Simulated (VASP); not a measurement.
Input of a VASP 6.6.1 run:

File INCAR:

```
SYSTEM = TiSi
PREC = Accurate ; ENCUT = 450
EDIFF = 1E-6 ; ISMEAR = 0
SIGMA = 0.02 ; LREAL = .False.
LASPH = .True. ; NELM = 100
ALGO = Normal ; ISIF = 2
LWAVE = .False. ; LCHARG = .True.
GGA = PE ; LELF = .True.
LVHAR = .True. ; NBANDS = 15
```

The input KPOINTS:

```
regular mesh
0
Gamma
  5 5 4
  0 0 0
```

The input POSCAR:

```
TiSi
1.0
    1.8161780000     -2.1176240000      0.0000000000
    1.8161780000      2.1176240000      0.0000000000
    0.0000000000      0.0000000000      3.8039340000
Ti Si
1 1
Direct
    0.5000000000      0.5000000000      0.0000000000
    0.0000000000      0.0000000000      0.5000000000
```

Potentials or basis: VASP PAW PBE potentials, release 64 (Ti_sv_GW, Si_GW).

Command:

```bash
$ cat potpaw_PBE.64/Ti_sv_GW/POTCAR potpaw_PBE.64/Si_GW/POTCAR > POTCAR
$ mpirun -np 1 vasp_std > vasp.out
```

Estimate the band gap on the k mesh.

none (metal or under the smearing width).

Predict the pressure.

-0.5 GPa.

Stress tensor (GPa, compression positive):
```
 3.19  0.00  0.00
 0.00 -1.70  0.00
 0.00  0.00 -2.85
```

Caveat: the k mesh is coarse (spacing up to 0.46 Å⁻¹), so the values aren't converged; the cutoff is under 1.25 times the usual one of these potentials, so pressure, stress and relaxed cells hold a basis-set (Pulay) error.

Run time: the PBE single point behind this (2 atoms in its input) took 24 s of wall time on one MPI rank of Intel Xeon Platinum 8488C (Sapphire Rapids). The host was shared with other jobs, which can slow a run.
